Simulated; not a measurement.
# TiPd (P4/mmm): notebook

The runs below take TiPd through relaxation of cell and atoms, single point, with r2SCAN, PBE.

All numbers are computed with an electronic-structure code; they aren't measurements. Logs are shortened: lines on timing, memory, paths and dates and some standing lists are left out, and cuts for length are marked.

## (1) The crystal as given

Symmetry: P4/mmm, No. 123, tetragonal system. Conventional cell: a = 2.815 Å, b = 2.815 Å, c = 3.866 Å, α = 90.00°, β = 90.00°, γ = 90.00°. Pd (site symmetry 4/mmm) is surrounded by 8 Ti at 2.77 Å and 4 Pd at 2.81 Å. Ti (site symmetry 4/mmm) has 8 Pd at 2.77 Å and 4 Ti at 2.81 Å as nearest neighbours.

The cell comes from a database or a generator and needn't be the stable form of this composition.

## (2) Relaxation of cell and atoms, r2SCAN

input.yaml

```yaml
crystal:
  lattice:
    - [2.81470904, 0.0, 0.0]
    - [0.0, 2.81470904, 0.0]
    - [0.0, 0.0, 3.86576424]
  atoms:
    - { symbol: Pd, position: [0.5, 0.5, 0.5] }
    - { symbol: Ti, position: [0.0, 0.0, 0.0] }
hamiltonian:
  xc: r2scan
  pseudopotentials: { kind: paw }
kpoints:
  mp_grid: { grid: [9, 9, 7] }
scf:
  occupations: { method: fermi_dirac, width: 0.05 }
output:
  forces: true
  stress: true
  eigenvalues: true
relax:
  f_tol: 0.01
  max_steps: 40
  cell: { stress_tol: 0.05 }
```

Potentials or basis: built-in PAW.

Launch:

```bash
$ dft run input.yaml --threads 2 --pin off --max-ram 5632MiB --backend cpu --events-out ev --progress --plain --runs-dir out
```

Output:

```text
Warning: RAYON_NUM_THREADS=2 ignored (pool sized by the plan → 2); use --threads N
Engine: dft, aarch64-unknown-linux-gnu
Pseudopotentials: kind: paw
Pseudopotential: Pd, paw, valence charge 18, recommended cutoff 500 eV (meta_gga), Pd.paw
Pseudopotential: Ti, paw, valence charge 12, recommended cutoff 500 eV (meta_gga), Ti.paw
Functional definition: r2SCAN
  parameter k0 = 0.174
  parameter k1 = 0.065
  parameter a1 = 4.9479
  exchange = r2scan_x(k0 = k0, k1 = k1, a1 = a1)
  correlation = r2scan_c
Crystal: 2 atoms, lattice volume = 30.627 Å³
Basis set: ecut = 500 eV, 775 PW (Γ), exchange–correlation on 96×96×120 points (64 copies of the dense FFT grid, shifted against one another)
Bands: 19, of which v1, the nominal top of the filled ones, is band 15 counted from 1 (14 counted from 0)
Symmetry: 16 space group operations
Space group: P4/mmm (ITA 123), of the structure as read, at distance tolerance 3.1e-5 Å
k-points: 60 of 567
Non-local potential: Pd, projectors of the file, l = 0: 2, l = 1: 2, l = 2: 2, l = 3: 1
Non-local potential: Ti, projectors of the file, l = 0: 3, l = 1: 2, l = 2: 3, l = 3: 1
PAW form: soft (Blöchl's): semilocal exchange-correlation on the pseudo side does not see the compensation charge
PAW frozen core: Pd, regenerated for the run's functional (the file was generated under x = pbe(κ = 0.804, μ = 0.2195149727645171), c = pbe(β = 0.06672455060314922))
PAW frozen core: Ti, regenerated for the run's functional (the file was generated under x = pbe(κ = 0.804, μ = 0.2195149727645171), c = pbe(β = 0.06672455060314922))
PAW one-centre angular grid: Pd, 590 points (default); XC on 160 Gauss nodes
PAW one-centre angular grid: Ti, 590 points (default); XC on 160 Gauss nodes
Initial density: superposition of atomic densities (neutral atoms: chi_scale 0, normalization atom), corrected by the library's trained network
Initial wavefunctions: pseudopotential atomic-orbital guess
Functional: x = r2scan, c = r2scan; τ floored in thin density (d = 2e-4 eV/Å³)
SCF iter   1: F=—  HF=-9491.187623 eV  |F-HF|=—  |Δ(HF+E_count)|=         —  Δρ=2.54e-2  dr2=3.31e-1  dr2_τ=2.86e-2  ethr=1.77e-3  ⟨swp⟩=5.3  Hψ=4628  notcnv=0
preconditioner: auto → none  [metal: Δε(μ)=0.012 eV  Ē_g=5.475 eV  σ=0.050 eV  W_gap=0.06  n_scr=6 (ndim 8)  ℏωp=25.1 eV  f_vac=0.000  D(μ)=2.00/eV (n_scr^D=20)  sad-step TF]
SCF iter   2: F=—  HF=-9491.194884 eV  |F-HF|=—  |Δ(HF+E_count)|=   7.26e-3  Δρ=1.24e-2  dr2=2.92e-2  dr2_τ=1.12e-2  ethr=1.10e-3  ⟨swp⟩=2.0  Hψ=1827  notcnv=0  defer=1
SCF iter   3: F=—  HF=-9491.194057 eV  |F-HF|=—  |Δ(HF+E_count)|=   8.27e-4  Δρ=4.16e-3  dr2=1.81e-3  dr2_τ=2.67e-4  ethr=9.75e-5  ⟨swp⟩=2.0  Hψ=1770  notcnv=0  defer=1
SCF iter   4: F=—  HF=-9491.194859 eV  |F-HF|=—  |Δ(HF+E_count)|=   8.02e-4  Δρ=2.34e-3  dr2=1.38e-3  dr2_τ=1.17e-4  ethr=6.03e-6  ⟨swp⟩=2.0  Hψ=1954  notcnv=0  defer=1
SCF iter   5: F=—  HF=-9491.194860 eV  |F-HF|=—  |Δ(HF+E_count)|=   8.42e-7  Δρ=5.28e-4  dr2=3.62e-5  dr2_τ=6.97e-6  ethr=4.61e-6  ⟨swp⟩=2.2  Hψ=1579  notcnv=0  defer=1
SCF iter   6: F=—  HF=-9491.194878 eV  |F-HF|=—  |Δ(HF+E_count)|=   1.80e-5  Δρ=1.35e-4  dr2=3.86e-6  dr2_τ=3.33e-7  ethr=1.21e-7  ⟨swp⟩=2.0  Hψ=1533  notcnv=0  defer=1
SCF iter   7: F=-9491.194879 eV  HF=-9491.194879 eV  |F-HF|=4.75e-8  |Δ(HF+E_count)|=   9.20e-7  Δρ=2.45e-5  dr2=7.22e-8  dr2_τ=4.80e-9  ethr=3.33e-10  ⟨swp⟩=3.1  Hψ=4529  notcnv=0
the search or the solves at the SCF's close seem to have found levels that the self-consistency loop had missed (the run counts 1). By its estimate they hold under 1e-12 electrons; where the run keeps them, the occupations were computed again with them
SCF 1 converged in 7 iterations: F = -9491.194879 eV  dr2 = 7.22e-8
relax step   1: F+E_penalty+E_count = -9491.19487874 eV  Δ(F+E_penalty+E_count) = +0.000e0 eV  max|allowed force component| = 2.603e-29 eV/Å  Δτ_max = 0.0000 Å  P = -0.193 GPa  Ω = 30.627 Å³  (7 SCF iters, dr2 threshold 1.00e-7 eV, accepted)
Crystal: 2 atoms, lattice volume = 30.569 Å³
Basis set: ecut = 500 eV, 757 PW (Γ), exchange–correlation on 96×96×120 points (64 copies of the dense FFT grid, shifted against one another)
Initial density: handed on by an earlier stage of this run
Initial wavefunctions: those handed on with the density
iter 1 solved again at ethr=2.12e-6 eV; its pass at ethr=3.10e-3 eV (dr2=6.36e-4 eV) is discarded
SCF iter   1: F=—  HF=-9491.192630 eV  |F-HF|=—  |Δ(HF+E_count)|=         —  Δρ=1.41e-3  dr2=5.52e-4  dr2_τ=2.73e-3  ethr=2.12e-6  ⟨swp⟩=2.0  Hψ=6082  notcnv=0
preconditioner: auto → none  [metal: Δε(μ)=0.004 eV  Ē_g=5.203 eV  σ=0.050 eV  W_gap=0.02  n_scr=6 (ndim 8)  ℏωp=25.1 eV  f_vac=0.000  D(μ)=2.37/eV (n_scr^D=28)]
SCF iter   2: F=—  HF=-9491.196114 eV  |F-HF|=—  |Δ(HF+E_count)|=   3.48e-3  Δρ=2.51e-3  dr2=2.85e-3  dr2_τ=1.58e-4  ethr=1.84e-6  ⟨swp⟩=2.0  Hψ=2089  notcnv=0  recentre
SCF iter   3: F=—  HF=-9491.195777 eV  |F-HF|=—  |Δ(HF+E_count)|=   3.37e-4  Δρ=7.54e-4  dr2=1.57e-4  dr2_τ=6.42e-6  ethr=1.84e-6  ⟨swp⟩=2.0  Hψ=1583  notcnv=0
SCF iter   4: F=—  HF=-9491.195774 eV  |F-HF|=—  |Δ(HF+E_count)|=   3.12e-6  Δρ=3.53e-4  dr2=1.22e-5  dr2_τ=2.73e-6  ethr=5.22e-7  ⟨swp⟩=1.7  Hψ=1207  notcnv=0
SCF iter   5: F=—  HF=-9491.195782 eV  |F-HF|=—  |Δ(HF+E_count)|=   8.13e-6  Δρ=1.02e-4  dr2=1.20e-6  dr2_τ=1.86e-7  ethr=4.06e-8  ⟨swp⟩=2.1  Hψ=1611  notcnv=0
SCF iter   6: F=—  HF=-9491.195783 eV  |F-HF|=—  |Δ(HF+E_count)|=   9.53e-7  Δρ=4.38e-5  dr2=2.74e-7  dr2_τ=1.09e-8  ethr=4.01e-9  ⟨swp⟩=2.0  Hψ=1536  notcnv=0
SCF iter   7: F=-9491.195783 eV  HF=-9491.195783 eV  |F-HF|=2.07e-8  |Δ(HF+E_count)|=   2.40e-7  Δρ=1.97e-5  dr2=5.67e-8  dr2_τ=2.37e-9  ethr=6.67e-10  ⟨swp⟩=4.7  Hψ=4156  notcnv=0
SCF 2 converged in 7 iterations: F = -9491.195783 eV  dr2 = 5.67e-8
relax step   2: F+E_penalty+E_count = -9491.19578317 eV  Δ(F+E_penalty+E_count) = -9.044e-4 eV  max|allowed force component| = 3.011e-28 eV/Å  Δτ_max = 0.0000 Å  P = +0.245 GPa  Ω = 30.569 Å³  energy of the carried Pulay correction = +8.529e-5 eV  (7 SCF iters, dr2 threshold 2.00e-7 eV, accepted)
Crystal: 2 atoms, lattice volume = 30.633 Å³
iter 1 solved again at ethr=1.92e-6 eV; its pass at ethr=3.10e-3 eV (dr2=5.77e-4 eV) is discarded
SCF iter   1: F=—  HF=-9491.195607 eV  |F-HF|=—  |Δ(HF+E_count)|=         —  Δρ=1.04e-3  dr2=5.97e-4  dr2_τ=1.17e-4  ethr=1.92e-6  ⟨swp⟩=1.0  Hψ=4805  notcnv=0
preconditioner: auto → none  [metal: Δε(μ)=0.009 eV  Ē_g=5.205 eV  σ=0.050 eV  W_gap=0.04  n_scr=6 (ndim 8)  ℏωp=25.1 eV  f_vac=0.000  D(μ)=2.38/eV (n_scr^D=28)]
SCF iter   2: F=—  HF=-9491.196316 eV  |F-HF|=—  |Δ(HF+E_count)|=   7.09e-4  Δρ=3.08e-3  dr2=4.70e-3  dr2_τ=2.49e-4  ethr=1.92e-6  ⟨swp⟩=2.0  Hψ=1925  notcnv=0  recentre
SCF iter   3: F=—  HF=-9491.195738 eV  |F-HF|=—  |Δ(HF+E_count)|=   5.78e-4  Δρ=1.28e-4  dr2=3.01e-6  dr2_τ=3.08e-7  ethr=1.92e-6  ⟨swp⟩=2.0  Hψ=1584  notcnv=0
SCF iter   4: F=—  HF=-9491.195736 eV  |F-HF|=—  |Δ(HF+E_count)|=   1.61e-6  Δρ=6.24e-5  dr2=5.49e-7  dr2_τ=7.89e-8  ethr=1.00e-8  ⟨swp⟩=2.2  Hψ=1901  notcnv=0
SCF iter   5: F=-9491.195737 eV  HF=-9491.195737 eV  |F-HF|=1.09e-7  |Δ(HF+E_count)|=   1.83e-7  Δρ=2.20e-5  dr2=1.63e-7  dr2_τ=4.35e-9  ethr=6.67e-10  ⟨swp⟩=5.0  Hψ=4474  notcnv=0
SCF 3 converged in 5 iterations: F = -9491.195737 eV  dr2 = 1.63e-7
relax step   3: F+E_penalty+E_count = -9491.19573655 eV  Δ(F+E_penalty+E_count) = +4.663e-5 eV  max|allowed force component| = 7.218e-29 eV/Å  Δτ_max = 0.0000 Å  P = -0.110 GPa  Ω = 30.633 Å³  energy of the carried Pulay correction = +1.194e-5 eV  (5 SCF iters, dr2 threshold 2.00e-7 eV, accepted)
Crystal: 2 atoms, lattice volume = 30.612 Å³
iter 1 solved again at ethr=1.95e-7 eV; its pass at ethr=3.10e-3 eV (dr2=5.86e-5 eV) is discarded
SCF iter   1: F=—  HF=-9491.195751 eV  |F-HF|=—  |Δ(HF+E_count)|=         —  Δρ=3.27e-4  dr2=5.98e-5  dr2_τ=1.42e-5  ethr=1.95e-7  ⟨swp⟩=1.0  Hψ=4801  notcnv=0
preconditioner: auto → none  [metal: Δε(μ)=0.002 eV  Ē_g=5.199 eV  σ=0.050 eV  W_gap=0.01  n_scr=6 (ndim 8)  ℏωp=25.1 eV  f_vac=0.000  D(μ)=2.38/eV (n_scr^D=28)]
SCF iter   2: F=—  HF=-9491.195832 eV  |F-HF|=—  |Δ(HF+E_count)|=   8.07e-5  Δρ=9.66e-4  dr2=4.65e-4  dr2_τ=2.45e-5  ethr=1.95e-7  ⟨swp⟩=2.0  Hψ=1868  notcnv=0  recentre
SCF iter   3: F=—  HF=-9491.195773 eV  |F-HF|=—  |Δ(HF+E_count)|=   5.87e-5  Δρ=4.60e-5  dr2=3.65e-7  dr2_τ=3.65e-8  ethr=1.95e-7  ⟨swp⟩=2.0  Hψ=1583  notcnv=0
SCF iter   4: F=—  HF=-9491.195767 eV  |F-HF|=—  |Δ(HF+E_count)|=   6.41e-6  Δρ=1.53e-5  dr2=4.61e-8  dr2_τ=8.39e-9  ethr=1.17e-10  ⟨swp⟩=5.9  Hψ=4941  notcnv=0
SCF iter   5: F=-9491.195767 eV  HF=-9491.195767 eV  |F-HF|=9.47e-9  |Δ(HF+E_count)|=   8.35e-9  Δρ=7.94e-6  dr2=1.88e-8  dr2_τ=6.50e-10  ethr=1.17e-10  ⟨swp⟩=3.8  Hψ=3278  notcnv=0
SCF 4 converged in 5 iterations: F = -9491.195767 eV  dr2 = 1.88e-8
relax step   4: F+E_penalty+E_count = -9491.19576705 eV  Δ(F+E_penalty+E_count) = -3.050e-5 eV  max|allowed force component| = 1.420e-29 eV/Å  Δτ_max = 0.0000 Å  P = -0.000 GPa  Ω = 30.612 Å³  energy of the carried Pulay correction = +3.491e-5 eV  (5 SCF iters, dr2 threshold 3.51e-8 eV, accepted)
Initial wavefunctions: pseudopotential atomic-orbital guess (no wavefunctions were taken with the density)
iter 1 solved again at ethr=3.53e-8 eV; its pass at ethr=3.10e-3 eV (dr2=1.06e-5 eV) is discarded
SCF iter   1: F=—  HF=-9491.195736 eV  |F-HF|=—  |Δ(HF+E_count)|=         —  Δρ=5.94e-5  dr2=8.23e-8  dr2_τ=3.57e-7  ethr=3.53e-8  ⟨swp⟩=3.0  Hψ=7525  notcnv=0
preconditioner: auto → none  [metal: Δε(μ)=0.019 eV  Ē_g=5.200 eV  σ=0.050 eV  W_gap=0.09  n_scr=6 (ndim 8)  ℏωp=25.1 eV  f_vac=0.000  D(μ)=2.38/eV (n_scr^D=28)]
SCF iter   2: F=—  HF=-9491.195737 eV  |F-HF|=—  |Δ(HF+E_count)|=   1.59e-6  Δρ=3.26e-5  dr2=1.37e-7  dr2_τ=7.38e-8  ethr=2.74e-10  ⟨swp⟩=2.0  Hψ=1807  notcnv=0
SCF iter   3: F=—  HF=-9491.195738 eV  |F-HF|=—  |Δ(HF+E_count)|=   5.64e-7  Δρ=2.82e-5  dr2=2.13e-7  dr2_τ=4.29e-8  ethr=2.74e-10  ⟨swp⟩=2.0  Hψ=1583  notcnv=0
SCF iter   4: F=—  HF=-9491.195739 eV  |F-HF|=—  |Δ(HF+E_count)|=   4.69e-7  Δρ=5.44e-6  dr2=7.41e-10  dr2_τ=2.39e-9  ethr=2.74e-10  ⟨swp⟩=2.0  Hψ=1557  notcnv=0
SCF iter   5: F=—  HF=-9491.195739 eV  |F-HF|=—  |Δ(HF+E_count)|=   3.83e-8  Δρ=1.25e-6  dr2=1.15e-10  dr2_τ=8.75e-11  ethr=2.47e-12  ⟨swp⟩=2.1  Hψ=1890  notcnv=0
SCF iter   6: F=-9491.195739 eV  HF=-9491.195739 eV  |F-HF|=4.55e-11  |Δ(HF+E_count)|=   1.21e-9  Δρ=2.71e-7  dr2=7.81e-12  dr2_τ=2.34e-12  ethr=1.00e-12  ⟨swp⟩=3.9  Hψ=5041  notcnv=0
SCF 5 converged in 6 iterations: F = -9491.195739 eV  dr2 = 7.81e-12
relax step   5: F+E_penalty+E_count = -9491.19573856 eV  Δ(F+E_penalty+E_count) = +2.849e-5 eV  max|allowed force component| = 3.984e-29 eV/Å  Δτ_max = 0.0000 Å  P = -0.001 GPa  Ω = 30.612 Å³  stress off target by 8.12e-3 GPa  SCF on the basis re-selected at this cell (its energy is not comparable with the rows above)  (6 SCF iters)
basis re-selected at this cell: Δ(F+E_penalty+E_count) = +2.849e-5 eV, ΔP = -0.000 GPa vs the last step (what re-selecting the basis moved, of the pressure what is left beyond the Pulay correction that the steps carried, after the strain that the cell walked since its last selection, with what the two solves' SCF thresholds leave and, on support functions, any second-order correction that the steps lacked; it is no measure of the basis error at this ecutwfc). This SCF's stress stands 8.12e-3 GPa from its target on what of the cell is left free (relax.cell.stress_tol is 5.00e-2 GPa) and its largest allowed force component is 3.98e-29 eV/Å (relax.f_tol is 1.00e-2 eV/Å): within both
SCF converged after 6 iterations
Free energy (F): -9491.195739 eV
Harris-Foulkes:  -9491.195739 eV  (|F-HF|=4.55e-11)
Internal energy: -9491.177171 eV  (E = F + TS)
E sigma→0 (E₀):  -9491.186455 eV
Entropy (-TS):   -0.018568 eV (-9.284 meV/atom)
Fermi energy:    17.712125 eV
--- Per-component energies (eV) ---
  E_band       = -333.466735
  E_kinetic    = 788.091342
  E_local      = -2670.406114  (includes V_loc(G=0)·N_el)
  E_nonlocal   = 222.150378
  E_hartree    = 1097.018035
  E_xc         = -254.571455
  E_vxc        = -368.249044  (∫ρ·V_xc dr)
  E_paw        = -4827.452819  (= ΣΔE_a)
  E_vpaw       = -526.026101  (= ΣTr[D̂ρ^β])
  E_aug_tail   = 0.000206  (compensation charges beyond the density's cutoff)
  E_vtau       = 26.936509  (kinetic-family band-sum trace: ∫τ·v_τ [+ j·A + Jᵃ·Aᵃ] dr)
  E_ewald      = -3845.301202
  E_core_change = -0.705544  (= ΣΔE_core)
  E_smearing   = -0.018568  (= −TS)
  E_closure    = 0.000000  (closes the sum)
  Σ components = -9491.195739   (vs F -9491.195739, Δ=0.00e0)
--- Forces (eV/Å), atoms counted from 1 ---
  atom   1  Pd     0.00000000     0.00000000     0.00000000
  atom   2  Ti    -0.00000000    -0.00000000     0.00000000
  max |Σ_I F_I| component: 7.34e-29 eV/Å
--- Stress (GPa, compression-positive) ---
        0.003302       0.000000       0.000000
        0.000000       0.003302       0.000000
        0.000000       0.000000      -0.008116
  P = ⅓ Tr σ = -0.0005 GPa (-0.005 kbar)
--- Band table (eV; the first three rows and the last of 60) ---
  k-point 0: bands = ["-69.9026", "-41.8093", "-34.8171", "-34.6568", "-34.6568", "-17.0570", "-16.7130", "-16.7130", "10.0133", "12.0673", "12.2704", "14.5845", "14.5845", "15.6347", "17.2433", "18.4608", "20.5098", "20.5098", "20.8751"]
  k-point 1: bands = ["-69.9026", "-41.8097", "-34.8167", "-34.6567", "-34.6567", "-17.0641", "-16.7134", "-16.7134", "10.2725", "12.1820", "12.3276", "14.6295", "14.6295", "15.6471", "17.1197", "18.1026", "20.2963", "20.2963", "20.3614"]
  k-point 2: bands = ["-69.9025", "-41.8107", "-34.8155", "-34.6565", "-34.6565", "-17.0798", "-16.7143", "-16.7143", "10.9701", "12.4654", "12.5038", "14.7379", "14.7379", "15.6756", "16.8367", "16.8622", "19.4506", "19.8460", "19.8460"]
  k-point 59: bands = ["-69.8752", "-41.6958", "-34.8116", "-34.8113", "-34.7857", "-17.1190", "-17.1181", "-16.9807", "12.4402", "13.1508", "13.1950", "14.6558", "15.9641", "16.0421", "16.5461", "17.2671", "19.9523", "21.3132", "24.6464"]
--- Relaxed structure (4 steps of the walk, 4 accepted, 1 SCFs on fresh bases) ---
  F+E_penalty+E_count = -9491.19573856 eV   max|allowed force component| = 3.984e-29 eV/Å   (the final SCF, on the basis selected at the relaxed cell)
  cell:  # Å, volume = 30.6123 Å³
    - [2.8241109337858714, 8.663164036936549e-35, 0.0]
    - [8.663164036936549e-35, 2.8241109337858714, 0.0]
    - [0.0, 0.0, 3.8382419263092458]
  atoms:
    - { symbol: Pd, position: [0.49999999999999994, 0.49999999999999994, 0.49999999999999994] }
    - { symbol: Ti, position: [-6.6820084583792715e-37, -1.3364016916758543e-37, 0.0] }
```

Wall time 15 s (2 threads of Arm Neoverse V1, shared host); peak memory 0.42 GiB.

Results:

- Free energy: -9491.1957 eV
- Relaxed volume: 15.31 Å³/atom
- Relaxed cell: a = 2.824 Å, b = 2.824 Å, c = 3.838 Å, α = 90.00°, β = 90.00°, γ = 90.00°
- Space group after relaxing (to 0.05 Å): P4/mmm (No. 123)
- Energy gained by relaxing: 0.4 meV/atom
- Ionic steps: 5
- Pressure after relaxing: 0.0 GPa
- Band gap on the k mesh: none (metal or under the smearing width)

The path:
| step | energy change (eV) | largest force (eV/Å) | volume (Å³) |
| --- | --- | --- | --- |
| 1 | 0.0000 | 0.0000 | 30.63 |
| 2 | -0.0009 | 0.0000 | 30.57 |
| 3 | -0.0009 | 0.0000 | 30.63 |
| 4 | -0.0009 | 0.0000 | 30.61 |
| 5 | -0.0009 | 0.0000 | 30.61 |

Final structure:
```xyz
2
Lattice="2.8241 0.0000 0.0000 0.0000 2.8241 0.0000 0.0000 0.0000 3.8382" Properties=species:S:1:pos:R:3 pbc="T T T"
Pd    1.4121    1.4121    1.9191
Ti    0.0000    0.0000    0.0000
```

Levels at points of the mesh, in eV from the Fermi level:
| k point | band 11 | band 12 | band 13 | band 14 | band 15 | band 16 | band 17 | band 18 | band 19 |
| --- | --- | --- | --- | --- | --- | --- | --- | --- | --- |
| (0.00, 0.00, 0.00) | -5.44 | -3.13 | -3.13 | -2.08 | -0.47 | 0.75 | 2.80 | 2.80 | 3.16 |

Caveat: the plane-wave basis is chosen anew once the cell has moved, so the energies of steps on either side of that aren't comparable; the PAW data sets come from PBE, with cores solved anew for the run's functional, which leaves a small shift of forces and pressure.

(Part 1 of 2 ends here.)
